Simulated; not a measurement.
Crystal: NiTe2 (Melonite).

```
Te Ni
1.0
     3.86100    0.00000    0.00000
    -1.93050    3.34372    0.00000
     0.00000    0.00000    5.29700
Te Ni
2 1
Direct
  0.66667 0.33333 0.75000
  0.33333 0.66667 0.25000
  0.00000 0.00000 0.00000
```

Program: an electronic-structure code. Alike in all runs: potentials or basis built-in PAW; spin collinear, ferromagnetic start; cell as given; k mesh 4 × 4 × 3; smearing fermi-dirac 0.05 eV; the mesh is coarse, so values aren't converged.

Order these runs on this cell by their pressure, lowest first.
A. level HSEsol; cutoff (eV) 420; points for each segment of the path 4
B. level r2SCAN50; cutoff (eV) 500
C. level r2SCAN0; cutoff (eV) 500

A (-3.0 GPa), C (1.5 GPa), B (6.6 GPa).

Caveats: all runs use coarse meshes; the magnetic or orbital state may not be the lowest; the PAW data sets come from PBE, with cores solved anew for the run's functional, which leaves a small shift of forces and pressure; the thresholds are loose for stress; a cell with one magnetic atom can't hold antiferromagnetic order, which such compounds often take (some runs); the starting moments weren't kept (some runs).

Time and hardware: 3 timed runs behind this (inputs of 3 atoms) took 47 s to 3.3 min of wall time each, on 2 threads of AMD EPYC 7R13 (Zen 3) or Intel Xeon 6975P-C (Granite Rapids), plus one NVIDIA H100 GPU for 2 of the runs. The hosts were shared, so the times are rough. The program was a development build.
